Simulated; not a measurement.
**ScF₃: excitons and shallow donors from band masses and screening**

Level of theory: DFT LDA, scalar-relativistic, plane waves, PAW.

Settings: cutoff 420 eV, Γ-centred mesh 6×6×6 on the computed 4-atom cell, Gaussian smearing of 0.02 eV; no spin polarisation.

Relaxed cell: Pm-3m, a = 3.973 Å, b = 3.973 Å, c = 3.973 Å, α = 90.00°, β = 90.00°, γ = 90.00°, 4 atoms in the primitive cell.

The calculation gives a Kohn–Sham gap of 6.36 eV, an electron mass of 1.44 mₑ and a hole mass of 3.21 mₑ (harmonic means over x, y, z and over the bands degenerate at each edge), and ε∞ = 2.36 (independent particles, mean of the diagonal).

**Question.** Estimate the binding energy and radius of a Wannier–Mott exciton and of a shallow donor, and say whether the hydrogenic model can hold.

**Answer.** The reduced mass is μ = mₙmₕ/(mₙ + mₕ) = 0.996 mₑ, with mₙ and mₕ the band masses. With E_b = 13.606 eV × μ/ε² and a = 0.529 Å × ε/μ (μ in mₑ) the exciton has E_b = 2427 meV and a = 1.3 Å. For a donor μ is the electron mass: 3519 meV and 0.9 Å. The radius isn't large against the shortest lattice vector (3.97 Å), so the continuum picture is doubtful and the numbers are only a scale. In a polar crystal the ions screen too, so a state bound more weakly than an optical phonon feels the larger static constant, which lowers the energy and widens the orbit. The other way, the small Kohn–Sham gap and the missing local fields make ε∞ too large and the masses tend to be too light, which underbinds. The edges lie at different points of the zone, so the exciton is indirect.

Timing: 3 of the runs behind this (inputs of 4 atoms) took 1.2 to 18 s of wall time each, on one thread of Intel Xeon 6975P-C (Granite Rapids). Among them: LDA single point, 18 s. Launch command: `dft run input.yaml --threads 1 --pin off --max-ram 2560MiB --backend cpu --events-out ev --progress --plain --runs-dir out`. The hosts were shared, and the program was a development build.
